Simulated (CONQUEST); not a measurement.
**NaI under changes of volume**

One of the cells (33.899 Å³/atom); the others are scaled copies at fixed shape and fractional positions:

```xyz
4
Lattice="4.5770 0.0000 0.0000 0.0000 4.5770 0.0000 0.0000 0.0000 6.4728" Properties=species:S:1:pos:R:3 pbc="T T T"
I     0.0000    0.0000    3.2364
I     2.2885    2.2885    0.0000
Na    0.0000    0.0000    0.0000
Na    2.2885    2.2885    3.2364
```

```yaml
Program: CONQUEST 1.3
Functional: PBE
Potentials_or_basis: PseudoDojo NC PBE, SZP, grid of 48 × 48 × 64 points
k_mesh: 6 × 6 × 4
Occupations: fermi-dirac, width 0.05 eV
Spin: no spin polarisation
```

| volume (Å³/atom) | energy over the lowest point (meV/atom) | pressure (GPa) | gap on the mesh (eV) |
| --- | --- | --- | --- |
| 31.865 | 17.05 | 1.9 | 4.13 |
| 32.543 | 9.99 | 1.4 | 4.05 |
| 33.221 | ? | ? | ? |
| 33.899 | 1.77 | 0.5 | 3.90 |
| 34.577 | 0.16 | 0.2 | 3.83 |
| 35.255 | 0.00 | -0.1 | 3.77 |
| 35.933 | 1.10 | -0.4 | 3.71 |

Problem. What does the run at 33.221 Å³/atom give?

Solution. Energy over the lowest point 4.91 meV/atom; pressure 1.0 GPa; gap on the mesh 3.97 eV.

Worked out: A Birch-Murnaghan fit of order 3 (a polynomial in V^(-2/3)) to the other rows has its minimum at 35.00 Å³/atom with B0 = V·E''(V) = 16.2 GPa and B' = 5.1. It gives 4.97 meV/atom at 33.221 Å³/atom, against the run's 4.91, and -dE/dV = 1.0 GPa, against 1.0. A straight line through the other rows of the gap, of slope -3.51 eV per unit of ln V, gives 3.98 eV, against the run's 3.97.

Energies are extrapolated to zero smearing.

Caveats: the atomic basis is small; spin-orbit coupling is left out, which moves the levels of the heavy elements; the basis of atomic orbitals isn't converged, which shifts pressures, moduli and gaps; the run breaks the cell's symmetry a little (some runs).

A mesh can miss the band edges.

Timing: 7 timed runs behind this (PBE equation of state) needed 24 to 35 s of wall time each (median 26 s), on one thread of Intel Xeon 6975P-C (Granite Rapids). Launch command: `OMP_NUM_THREADS=1 Conquest`. The hosts were shared, so the times are rough.
